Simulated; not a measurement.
# SnP: single point with PBE

Crystal: SnP.

```
CELL_PARAMETERS angstrom
-1.92034 1.92034 3.03504
1.92034 -1.92034 3.03504
1.92034 1.92034 -3.03504
ATOMIC_POSITIONS crystal
Sn 0.00061 0.00061 0.00000
P 0.57139 0.57139 0.00000
```

The cell comes from a database or a generator and needn't be the stable form of this composition.

```json
{
  "Program": "unnamed code",
  "Task": "single point",
  "Functional": "PBE",
  "Potentials or basis": "all-electron LAPW, scalar-relativistic",
  "Cutoff": "196 eV (chosen from the basis error)",
  "Basis error allowed": "0.003 eV/atom",
  "k mesh": "4 × 4 × 4",
  "Occupations": "fermi-dirac, width 0.02 eV",
  "Spin": "no spin polarisation"
}
```

```
Pressure               : 1.5 GPa
Largest force          : 0.203 eV/Å
Band gap on the k mesh : none (metal or under the smearing width)
```

Forces in eV/Å, atoms in the order of the input:
```
Sn   0.000  0.000  0.203
P    0.000  0.000 -0.203
```

Stress tensor (GPa, compression positive):
```
2.17 0.00 0.00
0.00 2.17 0.00
0.00 0.00 0.17
```

Levels at points of the mesh, in eV from the Fermi level:
| k point | band 15 | band 16 | band 17 | band 18 | band 19 | band 20 | band 21 | band 22 |
| --- | --- | --- | --- | --- | --- | --- | --- | --- |
| (0.00, 0.00, 0.00) | -1.65 | -1.17 | -1.17 | -0.70 | 4.15 | 5.01 | 5.01 | 5.54 |
| (0.00, 0.00, -0.50) | -5.59 | -5.32 | -3.64 | -2.51 | 2.19 | 6.59 | 8.91 | 9.70 |
| (0.00, -0.50, 0.00) | -8.11 | -1.64 | -0.45 | 1.01 | 2.17 | 2.48 | 3.22 | 9.37 |
| (-0.50, -0.50, -0.50) | -6.76 | -2.97 | -2.79 | -2.79 | 3.18 | 8.19 | 8.23 | 8.23 |

It took 3.8 s on 1 thread of Intel(R) Xeon(R) Platinum 8259CL CPU @ 2.50GHz (Skylake/Cascade Lake), on a shared host, peak memory 0.3 GiB.

Caveat: the k mesh is coarse (spacing up to 0.58 Å⁻¹), so the values aren't converged.
